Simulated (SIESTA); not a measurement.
K2PtC2 in SIESTA: convergence with real-space mesh cutoff

The system is K2PtC2.

```
Pt K C
1.0
     5.13834    0.00000    0.00000
    -2.56917    4.44993    0.00000
     0.00000    0.00000    5.19454
Pt K C
1 2 2
Direct
  0.00622 0.99789 0.50563
  0.66731 0.33715 0.22029
  0.33714 0.66478 0.77738
  0.99564 0.99638 0.12720
  0.99031 0.99471 0.88303
```

The cell comes from a database or a generator and needn't be the stable form of this composition.

The cell isn't the ideal one: atoms moved at random, drawn with an rms of 0.05 Å.

| Property | Result |
| --- | --- |
| Program | SIESTA 5.4.2 |
| Task | single point |
| Functional | LDA |
| Potentials or basis | PseudoDojo 0.4 standard (LDA files) |
| Basis | DZP (energy shift 0.002 Ry; d shell added on K) |
| Grid cutoff | 100 Ry |
| Energy shift | 0.002 Ry |
| k mesh | 4 × 4 × 4 |
| Occupations | fermi-dirac, width 0.05 eV |
| Spin | no spin polarisation |

These are the settings of the first run; the series varies real-space mesh cutoff, with any setting tied to it.

Hardware: 1 thread of Arm Neoverse V1, with other jobs on the host.

Problem. The values tried are 100 Ry, 150 Ry, 200 Ry, 300 Ry, 400 Ry, 500 Ry, 700 Ry, 900 Ry, 1200 Ry, loosest first. From which on does the largest force stay within 0.005 eV/Å of the tightest run that finished?

Solution. From 400 Ry on.

```csv
real-space mesh cutoff,"energy less the tightest run, at zero smearing (meV/atom)",largest force (eV/Å),SCF cycles,CPU time (s),peak memory (GiB)
100 Ry,0.14,-,12,17,0.17
150 Ry,0.01,2.298,12,21,0.19
200 Ry,-0.02,2.270,12,25,0.21
300 Ry,-0.02,2.292,12,36,0.25
400 Ry,-0.01,2.288,12,44,0.28
500 Ry,0.00,2.280,12,56,0.33
700 Ry,-0.02,2.285,12,89,0.47
900 Ry,0.00,2.284,12,140,0.67
1200 Ry,0.00,2.284,12,190,0.89
```

Against the tightest run, the energy stays within 1 meV/atom from 100 Ry on. Values are those asked for, which the program may round to a finer grid. The tightest run that finished is the yardstick and may itself not be fully converged.
